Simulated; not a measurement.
## Structures of AlN: which is lowest?

Plane-wave DFT with scalar-relativistic PAW potentials, cutoff 420 eV, Γ-centred meshes chosen by cell and gap, Gaussian smearing with energies taken to zero width. Every cell was relaxed (cell and atoms) in a run of its own, within the symmetry of its start. Functional: LDA.

Relaxed structures (starts from databases or built by putting these elements on another compound's sites):
A. P6_3mc, 4 atoms in the computed cell, a = 3.089 Å, c = 4.943 Å; sites (symmetry × multiplicity) Al 3m. × 2, N 3m. × 2; start: database
B. F-43m, 2 atoms in the computed cell, a = 4.342 Å; sites (symmetry × multiplicity) Al -43m × 4, N -43m × 4; start: database

Rank them by energy. Could pressure change the order?

```csv
structure,group,E − E(lowest) (meV/atom),V (Å³/atom),gap on mesh (eV)
A,P6_3mc,0.0,10.21,4.42
B,F-43m,22.6,10.23,3.25
```

A is lowest, 23 meV/atom under B. The two lowest differ in volume by under 3 %, too little for a first-order estimate of what pressure does to that pair (other pairs aren't weighed here); with rigid cells even 3 % in favour of the higher one would need about 12 GPa. Other structures may lie lower than all of these, and vibrations aren't counted.

Run times: of two timed runs behind this (LDA cell relaxation; inputs of 2 to 4 atoms), the shorter took 4.3 s of wall time and the longer 11 s, on 1 to 4 threads of Intel Xeon Platinum 8559C (Emerald Rapids) or Intel Xeon at 2.7 GHz. The hosts were shared, so the times are rough. The program was a development build.
